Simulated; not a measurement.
Wanted: the native input for a run.

* Task: single point
* Functional: PBE
* Potentials or basis: built-in PAW
* Cutoff: 420 eV (not typed: the program's choice for these potentials)
* k mesh: 8 × 8 × 4
* Occupations: gaussian, width 0.015 eV
* Spin: collinear spin, ferromagnetic start
* Starting moments: [4.0, 4.0, 0.0, 0.0, 0.0] μB

Crystal: CaMn2P2.

```
Mn Ca P
1.0
     3.79455    0.00000    0.00000
    -1.89728    3.28618    0.00000
     0.00000    0.00000    6.78174
Mn Ca P
2 1 2
Direct
  0.66667 0.33333 0.38335
  0.33333 0.66667 0.61665
  0.00000 0.00000 0.00000
  0.33333 0.66667 0.28199
  0.66667 0.33333 0.71801
```

The cell is a database's computed one.

One way to write it, as run:

input.yaml

```yaml
crystal:
  lattice:
    - [3.7945547274, 0.0, 0.0]
    - [-1.8972773637, 3.28618079, 0.0]
    - [0.0, 0.0, 6.781744]
  atoms:
    - { symbol: Mn, position: [0.6666666667, 0.3333333333, 0.38335], spin: 4.0 }
    - { symbol: Mn, position: [0.3333333333, 0.6666666667, 0.61665], spin: 4.0 }
    - { symbol: Ca, position: [0.0, 0.0, 0.0] }
    - { symbol: P, position: [0.3333333333, 0.6666666667, 0.281995] }
    - { symbol: P, position: [0.6666666667, 0.3333333333, 0.718005] }
hamiltonian:
  xc: pbe
  pseudopotentials: { kind: paw }
magnetization:
  spin_polarized: true
kpoints:
  mp_grid: { grid: [8, 8, 4] }
scf:
  occupations: { method: gaussian, width: 0.015 }
output:
  forces: true
  stress: true
  eigenvalues: true
```

Potentials or basis: built-in PAW.

Command:

```sh
$ dft run input.yaml --threads 2 --pin off --max-ram 5632MiB --backend cpu --events-out ev --progress --plain --runs-dir out
```

Results of the run:

```yaml
Pressure: -0.5 GPa
Largest_force: 0.052 eV/Å
Band_gap_on_the_k_mesh: none (metal or under the smearing width)
Net_moment: 3.89 μB per cell
Absolute_moment: 4.41 μB per cell
Site_moments: Mn +1.87; Ca -0.00; P -0.08 μB
```

Caveat: only a ferromagnetic start was run, and an antiferromagnetic order may lie lower in energy.

Run time: 20 s on 2 threads of Intel(R) Xeon(R) Processor @ 2.50GHz (Skylake/Cascade Lake), on a shared host, peak memory 0.52 GiB.
